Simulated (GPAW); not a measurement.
Runs of GPAW 26.7.0 on Ge. The structure is orthorhombic, space group Imma (No. 74). The conventional cell has a = 4.992 Å, b = 5.302 Å, c = 2.874 Å, α = 90.00°, β = 90.00°, γ = 90.00°. Ge (site symmetry mm2) has 6 Ge at 2.68 to 2.87 Å as nearest neighbours. This isn't the form of Ge at room conditions, which is diamond.

| task | level | potentials or basis | cell | k mesh | cutoff (eV) | maxiter | exx fraction | symmetry | optimizer | fmax | mesh quality | gap on the mesh (eV) | pressure (GPa) | relaxed volume (Å³/atom) | largest force (eV/Å) |
| --- | --- | --- | --- | --- | --- | --- | --- | --- | --- | --- | --- | --- | --- | --- | --- |
| hybrid scf | r2SCANh+D3(BJ) | GPAW PAW data sets (gpaw-data 1.2.1), pw | as given | 3 × 3 × 3 | 450 | 40 | 0.1 | point_group=False | - | - | coarse | none | - | - | - |
| relaxation of cell and atoms | revPBE+D3(BJ)+ATM | the program's PAW data sets (release 1.2.1) made for this functional, pw | relaxed | 8 × 8 × 8 | 600 | 150 | - | - | BFGS | 0.02 eV/Å | not flagged | none | -0.1 | 18.19 | 0.01 |
| relaxation of cell and atoms | revPBE+D3(BJ) | the program's PAW data sets (release 1.2.1) made for this functional, pw | relaxed | 8 × 8 × 8 | 600 | 150 | - | - | BFGS | 0.02 eV/Å | not flagged | none | -0.1 | 18.11 | 0.01 |
| relaxation of cell and atoms | revPBE+D3 | the program's PAW data sets (release 1.2.1) made for this functional, pw | relaxed | 8 × 8 × 8 | 600 | 150 | - | - | BFGS | 0.02 eV/Å | not flagged | none | 0.0 | 19.01 | - |
| relaxation of cell and atoms | revPBE | the program's PAW data sets (release 1.2.1) made for this functional, pw | relaxed | 8 × 8 × 8 | 600 | 150 | - | - | BFGS | 0.02 eV/Å | not flagged | none | -0.1 | (b) | 0.02 |
| relaxation of cell and atoms | revPBE+D4 | the program's PAW data sets (release 1.2.1) made for this functional, pw | relaxed | 8 × 8 × 8 | 600 | 150 | - | - | BFGS | 0.02 eV/Å | not flagged | none | -0.1 | 18.25 | 0.01 |
| relaxation of cell and atoms | revPBE+D3(op) | the program's PAW data sets (release 1.2.1) made for this functional, pw | relaxed | 8 × 8 × 8 | 600 | 150 | - | - | BFGS | 0.02 eV/Å | not flagged | none | -0.1 | (a) | 0.01 |

Alike in all rows: no spin polarisation; smearing fermi-dirac 0.05 eV.

Estimate the missing entries.

(a) 18.36; (b) 19.61.

Caveats: some runs use coarse meshes; pairwise dispersion overbinds metals, which lowers pressure and volume (some runs); the real-space grid changes only in steps as the cell moves (some runs); exact exchange converges slowly with the k mesh, and this mesh is small (some runs); the scaled meta-GGA exchange is a class typed in the script (some runs); the PAW data sets were made with another functional, which shifts forces and pressure a little (some runs).

A k mesh can miss the band edges, and the runs leave out spin-orbit coupling on Ge.

A gap of «none» marks a metal or a gap under the smearing width.

Runs at the PBE level aren't shown here.

Cost: 7 timed runs behind this (inputs of 2 atoms) took 2.5 to 8.5 min of wall time each (median 3.7 min), on one thread of Arm Neoverse V1 or Arm Neoverse V2. Of these: revPBE+D3 cell relaxation, 2.5 min; revPBE cell relaxation, 3.7 min; revPBE+D3(BJ) cell relaxation, 3.7 min; revPBE+D4 cell relaxation, 3.7 min. The times give a sense of scale, and aren't a controlled comparison. The hosts were shared with other jobs.
